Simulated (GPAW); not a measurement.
The system is CsSnI3.

```
Cs I Sn
1.0
     6.20570    0.00000    0.00000
     0.00000    6.20570    0.00000
     0.00000    0.00000    6.20570
Cs I Sn
1 3 1
Direct
  0.00000 0.00000 0.00000
  0.50000 0.50000 0.00000
  0.50000 0.00000 0.50000
  0.00000 0.50000 0.50000
  0.50000 0.50000 0.50000
```

- Program: GPAW 26.7.0
- Task: relaxation of cell and atoms
- Functional: PBEsol
- Dispersion: D3
- Potentials or basis: PAW data sets generated in the run's folder for this functional
- Cutoff: 600 eV
- Basis: pw
- k mesh: 5 × 5 × 5
- Occupations: fermi-dirac, width 0.05 eV
- Spin: no spin polarisation

At the start: pressure -1.2 GPa; volume 47.80 Å³/atom.

Q: How do energy, volume and symmetry change on relaxing?

A: Over 4 steps the energy falls by 12.3 meV/atom and the volume is 44.80 Å³/atom (-6.3 %); space group Pm-3m (No. 221, to 0.05 Å).

Step by step:
| step | energy change (eV) | largest force (eV/Å) | pressure (GPa) | volume (Å³) |
| --- | --- | --- | --- | --- |
| 1 | 0.0000 | 0.0000 | -1.23 | 238.99 |
| 2 | -0.0057 | 0.0000 | -1.18 | 238.23 |
| 3 | -0.0609 | 0.0000 | 0.12 | 222.63 |
| 4 | -0.0614 | 0.0000 | -0.01 | 223.99 |

Final structure:
```xyz
5
Lattice="6.0731 0.0000 0.0000 0.0000 6.0731 0.0000 0.0000 0.0000 6.0731" Properties=species:S:1:pos:R:3 pbc="T T T"
Cs    0.0000    0.0000    0.0000
I     3.0365    3.0365    0.0000
I     3.0365    0.0000    3.0365
I     0.0000    3.0365    3.0365
Sn    3.0365    3.0365    3.0365
```

Caveat: the real-space grid changes only in steps as the cell moves.

Cost: the PBEsol+D3 cell relaxation behind this (5 atoms in its input) took 6 min on one thread of Intel Xeon at 2.5 GHz (Skylake/Cascade Lake). The host was shared, so the time is rough.
